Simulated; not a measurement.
A crystal relaxed with r2SCAN has space group I-42d (No. 122) and a = 5.604 Å, c = 10.930 Å.

```tsv
atom	site	x	y	z
Zn	4a	0.0000	0.0000	0.0000
Si	4b	0.5000	0.5000	0.0000
Xx	8d	0.7371	0.7500	0.1250
```

r2SCAN gives a direct gap of 1.43 eV at Γ. HSE06 gives a direct gap of 1.77 eV at Γ. PBE gives a direct gap of 1.15 eV at Γ. Meshes: r2SCAN 6×6×6, HSE06 4×4×4, PBE 6×6×6.

Question: Which element is Xx?
A. N
B. Bi
C. As
D. Sb

Answer: C. Xx is As: ZnSiAs2 (I-42d) from a database structure. Zn has 4 As at 2.45 Å; Si has 4 As at 2.37 Å; As has 2 Si at 2.37 Å and 2 Zn at 2.45 Å.

(Simulation; spin polarisation is off.)

The runs are scalar-relativistic, without spin-orbit coupling.

Timing: 7 timed runs behind this took 12 s to 1.8 min of wall time each (median 40 s), on 2 threads of AMD EPYC 7R13 (Zen 3), plus one NVIDIA H100 GPU for 2 of the runs. Shared hosts; development build.
